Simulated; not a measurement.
# ²³Na NMR of the central transition in NaBH₄

Cell: a Materials Project structure (computed, not necessarily an observed phase), taken as it stands.

```xyz
12
Lattice="4.3191 0.0000 0.0000 0.0000 4.3191 0.0000 0.0000 0.0000 5.7569" Properties=species:S:1:pos:R:3 pbc="T T T"
Na    2.1596    2.1596    2.8785
Na    0.0000    0.0000    0.0000
B     2.1596    2.1596    0.0000
B     0.0000    0.0000    2.8785
H     1.1640    2.2416    5.0569
H     3.3236    4.2371    3.5785
H     3.1551    2.0775    5.0569
H     0.9955    0.0821    3.5785
H     2.2416    3.1551    0.7000
H     4.2371    0.9955    2.1784
H     2.0775    1.1640    0.7000
H     0.0821    3.3236    2.1784
```

Sites (sets of like atoms) are named by element and the number of their first atom in this list.

Computed with an electronic-structure code: DFT, PBE, plane waves and PAW (field gradients read without the response of the frozen cores, which leaves them typically 4 to 6 % off), scalar-relativistic, 420 eV cutoff, Γ-centred 7×7×5 k-points, Fermi–Dirac smearing 0.02 eV.

²³Na has I = 3/2 and Q = 104.0 mb (Pyykkö 2018); at 11.7 T its Larmor frequency is ν₀ = 131.8 MHz. Only the quadrupole interaction is simulated: positions count from each site's isotropic chemical shift, and J coupling is left out, as are shift anisotropy and dipolar coupling, which fast spinning averages.

Task: Simulate the second-order pattern (fast magic-angle spinning, Gaussian broadening 0.03 kHz) of site Na (12 H at 2.40–2.62 Å).

Result: The calculation gives C_Q = -1.20 MHz and η = 0.00, so ν_Q = 0.601 MHz and the centre of gravity lies at -2.08 ppm (-0.274 kHz).

(offset (kHz), height): (-0.7134, 0), (-0.6967, 1), (-0.6799, 3), (-0.6632, 5), (-0.6464, 5), (-0.6296, 5), (-0.6129, 5), (-0.5961, 5), (-0.5794, 6), (-0.5626, 6), (-0.5459, 6), (-0.5291, 6), (-0.5123, 6), (-0.4956, 6), (-0.4788, 6), (-0.4621, 8), (-0.4453, 23), (-0.4286, 64), (-0.4118, 76), (-0.3950, 58), (-0.3783, 48), (-0.3615, 43), (-0.3448, 40), (-0.3280, 38), (-0.3112, 37), (-0.2945, 37), (-0.2777, 36), (-0.2610, 37), (-0.2442, 37), (-0.2275, 38), (-0.2107, 40), (-0.1939, 42), (-0.1772, 45), (-0.1604, 50), (-0.1437, 58), (-0.1269, 76), (-0.1102, 100), (-0.0934, 70), (-0.0766, 15), (-0.0599, 1)

An axis of threefold or higher order runs through Na, so V_zz lies along it and η is zero.

The run took 6.5 s of wall time (6.4 s of CPU time) and 0.42 GiB at its peak, on 1 thread of Intel Xeon Platinum 8375C CPU @ 2.90GHz (Ice Lake) (x86_64; 16 cores open to the job, memory cap 3.0 GiB, no GPU), a shared host with a load of 0.3 a core.
